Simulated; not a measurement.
# Te3As2 (Kalgoorlieite) (C2/m): relaxation of cell and atoms with PBE+D4

Aim: the relaxation of cell and atoms of Te3As2 (Kalgoorlieite) with PBE+D4.

All numbers are computed with an electronic-structure code; they aren't measurements. Logs are shortened: lines on timing, memory, paths and dates and some standing lists are left out, and cuts for length are marked.

## (1) The crystal as given

Symmetry: C2/m, No. 12, monoclinic system. The conventional cell has a = 14.357 Å, b = 4.020 Å, c = 9.899 Å, α = 90.00°, β = 95.11°, γ = 90.00°. Te (site symmetry m) has 3 As at 2.76 to 2.82 Å as nearest neighbours. Te (site symmetry m) is surrounded by 3 As at 2.65 to 2.95 Å. Te (site symmetry m) has 3 As at 2.74 to 2.99 Å as nearest neighbours. Around As (site symmetry m) lie 3 Te at 2.65 to 2.74 Å. As (site symmetry m) has 6 Te at 2.76 to 2.99 Å as nearest neighbours.

## (2) Relaxation of cell and atoms, PBE+D4

File input.yaml:

```yaml
crystal:
  lattice:
    - [7.17865, -2.00995, 0.0]
    - [7.17865, 2.00995, 0.0]
    - [-0.8811692412, 0.0, 9.859702925]
  atoms:
    - { symbol: Te, position: [0.6256, 0.6256, 0.9645] }
    - { symbol: Te, position: [0.3744, 0.3744, 0.0355] }
    - { symbol: Te, position: [0.2223, 0.2223, 0.661] }
    - { symbol: Te, position: [0.7777, 0.7777, 0.339] }
    - { symbol: Te, position: [0.9711, 0.9711, 0.7132] }
    - { symbol: Te, position: [0.0289, 0.0289, 0.2868] }
    - { symbol: As, position: [0.3867, 0.3867, 0.5594] }
    - { symbol: As, position: [0.6133, 0.6133, 0.4406] }
    - { symbol: As, position: [0.7974, 0.7974, 0.8592] }
    - { symbol: As, position: [0.2026, 0.2026, 0.1408] }
hamiltonian:
  xc: pbe
  pseudopotentials: { kind: paw }
  dispersion: d4
kpoints:
  mp_grid: { grid: [5, 5, 3] }
scf:
  occupations: { method: fermi_dirac, width: 0.05 }
output:
  forces: true
  stress: true
  eigenvalues: true
relax:
  f_tol: 0.01
  max_steps: 40
  cell: { stress_tol: 0.05 }
```

Potentials or basis: built-in PAW.

Started as:

```console
dft run input.yaml --threads 4 --pin off --max-ram 11264MiB --backend cpu --events-out ev --progress --plain --runs-dir out
```

The program printed:

```text
Warning: RAYON_NUM_THREADS=4 ignored (pool sized by the plan → 4); use --threads N
Engine: dft, aarch64-unknown-linux-gnu
Pseudopotentials: kind: paw
Pseudopotential: Te, paw, valence charge 16, recommended cutoff 420 eV (normal), Te.paw
Pseudopotential: As, paw, valence charge 15, recommended cutoff 420 eV (normal), As.paw
Functional definition: PBE
  parameter kappa = 0.804
  parameter beta = 0.06672455060314922
  exchange = pbe_x(kappa = kappa, mu = beta*pi^2/3)
  correlation = pbe_c(beta = beta)
Crystal: 10 atoms, lattice volume = 284.526 Å³
[... 170 lines left out ...]
--- Band table (eV; the first three rows and the last of 24) ---
  k-point 0: bands = ["-27.0918", "-27.0915", "-27.0904", "-27.0904", "-27.0868", "-27.0866", "-27.0679", "-27.0655", "-27.0410", "-27.0397", "-27.0164", "-27.0163", "-27.0051", "-27.0047", "-26.9896", "-26.9892", "-26.9827", "-26.9801", "-26.9794", "-26.9781", "-26.9700", "-26.9690", "-26.9674", "-26.9668", "-26.9663", "-26.9660", "-26.9652", "-26.9651", "-26.9619", "-26.9612", "-26.3284", "-26.3284", "-26.3242", "-26.3239", "-26.3200", "-26.3185", "-26.3182", "-26.3172", "-26.3161", "-26.3159", "-26.3086", "-26.3083", "-26.3076", "-26.3074", "-26.2798", "-26.2784", "-26.2705", "-26.2698", "-26.2612", "-26.2606", "-4.2192", "-3.0722", "-3.0616", "-1.8705", "-1.4476", "-1.3605", "0.1263", "0.5924", "0.7548", "1.4518", "3.9232", "6.0196", "6.0480", "6.1315", "6.3688", "6.7621", "6.9400", "7.3685", "7.4415", "7.6975", "7.7851", "8.8066", "8.9775", "9.0277", "9.0678", "9.3682", "9.4520", "9.4529", "11.0690", "11.1788", "11.2733", "11.4089", "11.4658", "11.5863", "11.7432", "11.9459", "12.1769", "12.5059", "12.8646", "13.3008", "13.4805", "15.2148", "15.3903", "15.5235"]
  k-point 1: bands = ["-27.0918", "-27.0915", "-27.0904", "-27.0904", "-27.0868", "-27.0866", "-27.0679", "-27.0655", "-27.0410", "-27.0397", "-27.0164", "-27.0163", "-27.0051", "-27.0047", "-26.9896", "-26.9893", "-26.9826", "-26.9801", "-26.9794", "-26.9781", "-26.9694", "-26.9690", "-26.9681", "-26.9674", "-26.9661", "-26.9657", "-26.9653", "-26.9649", "-26.9619", "-26.9612", "-26.3284", "-26.3284", "-26.3243", "-26.3239", "-26.3200", "-26.3184", "-26.3183", "-26.3172", "-26.3161", "-26.3159", "-26.3086", "-26.3082", "-26.3076", "-26.3074", "-26.2798", "-26.2784", "-26.2704", "-26.2698", "-26.2612", "-26.2606", "-4.0796", "-3.6745", "-2.5137", "-1.8194", "-1.3943", "-1.2689", "-0.4165", "0.2653", "1.1767", "1.7226", "4.1786", "4.9136", "5.9538", "6.4924", "6.5892", "6.8106", "7.1430", "7.2581", "7.3799", "8.0867", "8.1811", "8.5426", "8.6025", "8.8013", "9.3114", "9.4503", "9.6273", "9.8838", "10.3698", "10.8505", "11.1954", "11.2679", "11.3307", "11.7127", "12.0204", "12.1271", "12.2995", "12.4901", "12.7941", "13.1248", "13.7991", "14.5132", "15.3938", "15.8478"]
  k-point 2: bands = ["-27.0916", "-27.0915", "-27.0900", "-27.0896", "-27.0857", "-27.0855", "-27.0677", "-27.0658", "-27.0411", "-27.0401", "-27.0167", "-27.0166", "-27.0051", "-27.0047", "-26.9896", "-26.9894", "-26.9816", "-26.9797", "-26.9789", "-26.9770", "-26.9697", "-26.9688", "-26.9677", "-26.9669", "-26.9666", "-26.9658", "-26.9646", "-26.9641", "-26.9617", "-26.9610", "-26.3283", "-26.3283", "-26.3250", "-26.3249", "-26.3196", "-26.3185", "-26.3182", "-26.3174", "-26.3169", "-26.3167", "-26.3091", "-26.3082", "-26.3078", "-26.3073", "-26.2799", "-26.2782", "-26.2706", "-26.2700", "-26.2608", "-26.2603", "-3.8864", "-2.8103", "-2.7834", "-1.5949", "-1.4001", "-1.0469", "-0.2792", "0.3639", "0.5531", "1.2915", "4.2891", "5.2674", "5.3497", "5.5175", "5.8811", "6.0398", "6.2073", "6.6684", "6.8099", "7.6678", "8.2265", "8.4414", "8.5029", "8.6847", "9.0215", "9.3094", "9.4522", "9.7064", "10.8199", "11.1933", "11.3041", "11.4961", "11.7790", "11.9092", "12.3422", "12.3573", "12.5947", "12.9420", "13.3746", "13.7009", "14.6600", "14.8795", "15.3736", "15.5137"]
  k-point 23: bands = ["-27.0915", "-27.0912", "-27.0900", "-27.0895", "-27.0858", "-27.0856", "-27.0676", "-27.0657", "-27.0412", "-27.0402", "-27.0166", "-27.0165", "-27.0052", "-27.0049", "-26.9894", "-26.9893", "-26.9807", "-26.9803", "-26.9783", "-26.9774", "-26.9695", "-26.9686", "-26.9682", "-26.9672", "-26.9667", "-26.9663", "-26.9647", "-26.9640", "-26.9621", "-26.9605", "-26.3283", "-26.3283", "-26.3250", "-26.3248", "-26.3196", "-26.3184", "-26.3183", "-26.3177", "-26.3168", "-26.3166", "-26.3091", "-26.3082", "-26.3078", "-26.3072", "-26.2805", "-26.2777", "-26.2705", "-26.2702", "-26.2608", "-26.2602", "-3.5303", "-3.2111", "-2.6877", "-1.8611", "-1.5048", "-1.1222", "-0.5267", "0.1329", "1.3348", "1.8418", "4.8082", "5.0196", "5.3588", "5.7115", "6.0436", "6.2701", "6.5274", "6.7952", "6.9569", "7.1969", "7.4368", "7.7513", "7.8461", "8.2344", "8.4738", "8.8194", "9.2284", "9.3505", "10.9015", "11.1251", "11.4192", "11.7706", "11.9249", "12.2708", "12.6033", "12.8002", "12.9846", "13.3427", "13.7489", "14.2170", "14.5872", "14.7909", "14.8299", "15.5474"]
--- Relaxed structure (8 steps of the walk, 6 accepted, 1 SCFs on fresh bases) ---
  F+E_penalty+E_count = -61309.10621839 eV   max|allowed force component| = 3.154e-3 eV/Å   (the final SCF, on the basis selected at the relaxed cell)
  cell:  # Å, volume = 274.7385 Å³
    - [7.039433725836234, -2.013000472559137, -0.06151739776650253]
    - [7.039433725836234, 2.013000472559137, -0.06151739776650253]
    - [-0.9485733029705552, 0.0, 9.702399551876077]
  atoms:
    - { symbol: Te, position: [0.6221065256824387, 0.6221065256824387, 0.961240165970051] }
    - { symbol: Te, position: [0.3778934743175615, 0.3778934743175615, 0.038759834029948856] }
    - { symbol: Te, position: [0.21787350053637555, 0.21787350053637555, 0.6586986138705535] }
    - { symbol: Te, position: [0.7821264994636244, 0.7821264994636244, 0.34130138612944644] }
    - { symbol: Te, position: [0.9726050038371075, 0.9726050038371075, 0.7145844679425463] }
    - { symbol: Te, position: [0.027394996162892486, 0.027394996162892486, 0.2854155320574538] }
    - { symbol: As, position: [0.3859155616686126, 0.3859155616686126, 0.5514855633885333] }
    - { symbol: As, position: [0.6140844383313877, 0.6140844383313877, 0.44851443661146667] }
    - { symbol: As, position: [0.7998989075537042, 0.7998989075537042, 0.8585153107644085] }
    - { symbol: As, position: [0.20010109244629595, 0.20010109244629595, 0.14148468923559143] }
```

Wall time 82 s (4 threads of Arm Neoverse V2, shared host); peak memory 1.2 GiB.

Results:

| Property | Result |
| --- | --- |
| Free energy | -61309.1062 eV |
| Relaxed volume | 27.47 Å³/atom |
| Relaxed cell | a = 7.322 Å, b = 7.322 Å, c = 9.749 Å, α = 95.85°, β = 95.85°, γ = 31.92° |
| Space group after relaxing (to 0.05 Å) | C2/m (No. 12) |
| Energy gained by relaxing | 6.2 meV/atom |
| Ionic steps | 7 |
| Pressure after relaxing | 0.0 GPa |
| Largest force after relaxing | 0.003 eV/Å |
| Band gap on the k mesh | 0.39 eV, indirect (least direct gap 0.49 eV) |

Forces in eV/Å, atoms in the order of the input:
```
Te  -0.001  0.000 -0.001
Te   0.001  0.000  0.001
Te   0.003  0.000  0.000
Te  -0.003  0.000  0.000
Te  -0.002  0.000 -0.002
Te   0.002  0.000  0.002
As   0.000  0.000 -0.003
As   0.000  0.000  0.003
As   0.000  0.000  0.000
As   0.000  0.000  0.000
```

The path:
| step | energy change (eV) | largest force (eV/Å) | volume (Å³) |
| --- | --- | --- | --- |
| 1 | 0.0000 | 0.2383 | 284.53 |
| 2 | -0.0531 | 0.1093 | 276.47 |
| 3 | -0.0630 | 0.0255 | 274.51 |
| 4 | -0.0632 | 0.0174 | 274.32 |
| 5 | -0.0634 | 0.0144 | 274.71 |
| 6 | -0.0635 | 0.0032 | 274.74 |
| 7 | -0.0620 | 0.0032 | 274.74 |

Final structure:
```xyz
10
Lattice="7.0394 -2.0130 -0.0615 7.0394 2.0130 -0.0615 -0.9486 0.0000 9.7024" Properties=species:S:1:pos:R:3 pbc="T T T"
Te    7.8467    0.0000    9.2498
Te    5.2835    0.0000    0.3296
Te    2.4426    0.0000    6.3642
Te   10.6877    0.0000    3.2152
Te   13.0153    0.0000    6.8135
Te    0.1150    0.0000    2.7658
As    4.9101    0.0000    5.3033
As    8.2202    0.0000    4.2761
As   10.4473    0.0000    8.2312
As    2.6830    0.0000    1.3481
```

Levels at points of the mesh, in eV from the valence-band top:
```csv
k point,band 75,band 76,band 77,band 78,band 79,band 80,band 81,band 82
"(0.00, 0.00, 0.00)",-0.82,-0.52,-0.43,-0.43,1.19,1.30,1.39,1.53
```

Caveat: odd divisions of the mesh miss points on the zone boundary, where band edges often lie, so the gap on the mesh can be too wide; the plane-wave basis is chosen anew once the cell has moved, so the energies of steps on either side of that aren't comparable; spin-orbit coupling is left out, which moves the levels of the heavy elements.
